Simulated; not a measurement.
ScAs, DFT, PBE, all-electron LAPW, scalar-relativistic, run on 1 thread of Intel(R) Xeon(R) 6975P-C (Granite Rapids) on a shared host.

The cell is COD entry 9008711, as deposited and not checked against the literature; nothing was relaxed. It differs from other determinations. The listed cell was then made from it by scaling, straining or moving an atom.

Command: `dft run input.yaml --threads 1 --pin off --max-ram 2048MiB --backend cpu --events-out ev --progress --plain --runs-dir out`

```yaml
crystal:
  lattice:
    - [0.0, 2.7435, 2.7435]
    - [2.7435, 0.0, 2.7435]
    - [2.7435, 2.7435, 0.0]
  atoms:
    - { symbol: Sc, position: [0.0, 0.0, 0.0] }
    - { symbol: As, position: [0.4635502096, 0.5364497904, 0.5364497904] }
kpoints:
  mp_grid: { grid: [10, 10, 10] }
scf:
  occupations: { method: fermi_dirac, width: 0.03 }
hamiltonian:
  xc: pbe
  pseudopotentials: { kind: all_electron, lapw: { basis_error: 0.0005 } }
output:
  forces: true
  stress: true
  eigenvalues: true
```

How large is the problem that the program sets up?

102 irreducible k-points, 531 plane waves at Γ, 24 bands.

About how long does it take, and how much memory does it use?

22 s of wall time for 8 SCF iterations, with a peak of 0.46 GiB. Times on shared machines scatter by tens of per cent.

And the same cell and mesh by frozen-core PAW, asked for forces, stress, eigenvalues, efg, on the same hardware?

4 s, peak memory 0.49 GiB.

And the same cell and mesh by all-electron PAW (datasets made for this crystal), asked for forces, stress, eigenvalues, efg, on the same hardware?

15 s, peak memory 0.87 GiB.
